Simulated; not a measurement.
Crystal: EuFe2As2.

```
Eu As Fe
1.0
     0.00000    2.77730    6.02950
     2.74915    0.00000    6.02950
     2.74915    2.77730    0.00000
Eu As Fe
1 2 2
Cartesian
  0.0000 0.0000 0.0000
  2.7492 2.7773 7.6792
  2.7492 2.7773 4.3798
  1.3746 1.3886 3.0147
  4.1237 4.1659 9.0442
```

```yaml
Program: an electronic-structure code
Task: relaxation of cell and atoms
Functional: PBEsol
Potentials_or_basis: built-in PAW
Cutoff: "420 eV (not typed: the program's choice for these potentials)"
k_mesh: 7 × 7 × 7
Occupations: fermi-dirac, width 0.05 eV
Spin: collinear spin, ferromagnetic start
Starting_moments: "[7.0, 0.0, 0.0, 3.0, 3.0] μB"
```

At the start: volume 18.41 Å³/atom.

Where does the relaxation end?

It ends after 9 steps and the volume is 16.02 Å³/atom (-13.0 %); space group I4/mmm (No. 139, to 0.05 Å); moment 6.79 μB per cell.

Step by step:
| step | energy change (eV) | largest force (eV/Å) | volume (Å³) |
| --- | --- | --- | --- |
| 1 | 0.0000 | 1.0457 | 92.07 |
| 2 | -0.3321 | 0.9284 | 82.25 |
| 3 | -0.4261 | 0.1691 | 81.92 |
| 4 | -0.4952 | 0.5396 | 81.07 |
| 5 | -0.5336 | 0.3835 | 80.70 |
| 6 | -0.5467 | 0.0146 | 80.02 |
| 7 | -0.5467 | 0.0061 | 80.14 |
| 8 | -0.5467 | 0.0003 | 80.09 |
| 9 | -0.5434 | 0.0002 | 80.09 |

Final structure:
```xyz
5
Lattice="0.0000 2.7790 5.1855 2.7789 0.0000 5.1855 2.7789 2.7790 0.0000" Properties=species:S:1:pos:R:3 pbc="T T T"
Eu    0.0000    0.0000    0.0000
As    2.7789    2.7790    6.6159
As    2.7789    2.7790    3.7551
Fe    1.3894    1.3895    2.5927
Fe    4.1683    4.1684    7.7782
```

Caveat: the plane-wave basis is chosen anew once the cell has moved, so the energies of steps on either side of that aren't comparable; without U or exact exchange the f levels are misplaced, which can close gaps and shift moments and volumes; only a ferromagnetic start was run, and an antiferromagnetic order may lie lower in energy; the PAW data sets come from PBE, with cores solved anew for the run's functional, which leaves a small shift of forces and pressure.

Run time: the PBEsol cell relaxation behind this (5 atoms in its input) took 3 min on 2 threads of Intel Xeon 6975P-C (Granite Rapids), with a peak memory of 1 GiB. Launch command: `dft run input.yaml --threads 2 --pin off --max-ram 5632MiB --backend cpu --events-out ev --progress --plain --runs-dir out`. The host was shared with other jobs. The program was a development build.
